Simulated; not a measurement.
**Si3Mo5, one structure, two calculations**

Cell: a structure deposited in the COD, its atoms then relaxed with PBE in this cell.

Space group I4/mcm (No. 140); a = 9.6200, c = 4.9000 Å.

| site | Wyckoff | site symmetry | x | y | z |
| --- | --- | --- | --- | --- | --- |
| Si1 | 4a | 422 | 0.0000 | 0.0000 | 0.2500 |
| Si3 | 8h | m.2m | 0.6674 | 0.1674 | 0.5000 |
| Mo7 | 4b | -42m | 0.5000 | 0.0000 | 0.7500 |
| Mo9 | 16k | m.. | 0.0767 | 0.2240 | 0.0000 |

One atom of each set is listed; the run and its k-mesh use a cell of 16 atoms with edges of 7.23, 7.23, 7.23 Å.

First run. All values are calculated (DFT, PBE, plane waves and PAW, scalar-relativistic, 420 eV cutoff, Γ-centred 8×8×8 k-points, Fermi–Dirac smearing 0.05 eV), not measured.

| site | V_zz (10²¹ V/m²) | η |
| --- | --- | --- |
| Si1 | 3.40 | 0.00 |
| Si3 | 4.03 | 0.34 |
| Mo7 | 1.67 | 0.00 |
| Mo9 | 4.63 | 0.76 |

Second run. The same atoms and settings, except that the functional is r2SCAN and the cutoff is 500 eV.

(1) What does the second run give?

Answers

(1) 

```csv
site,V_zz,η,change of V_zz
Si1,3.40,0.00,0.00
Si3,3.94,0.37,-0.09
Mo7,2.25,0.00,+0.58
Mo9,4.81,0.68,+0.18
```

The largest change of V_zz is on Mo7, from 1.67 to 2.25. In per cent, |V_zz| changes by -2 to 0 on Si, +4 on Mo (all sites that start above 2).

The run finds no gap above 0.1 eV (a metal, or nearly one), so the gradients can move by 10 % or more with the k-mesh. Without spin–orbit coupling (the program notes it for Mo) the gradients can shift by some per cent, and by up to a factor of two, as the program warns.
For the first run: At this cell the principal stresses reach 5 GPa in size with PBE, which can matter for small gradients.

Run times: of two timed runs behind this (inputs of 16 atoms), the shorter needed 39 s of wall time and the longer 54 s, on 4 threads of Intel Xeon Platinum 8375C (Ice Lake). Launch command: `dft run input.yaml --threads 4 --pin off --max-ram 8192MiB --backend cpu --events-out ev --progress --plain --runs-dir out`. The hosts were shared, so the times are rough. The program was a development build.
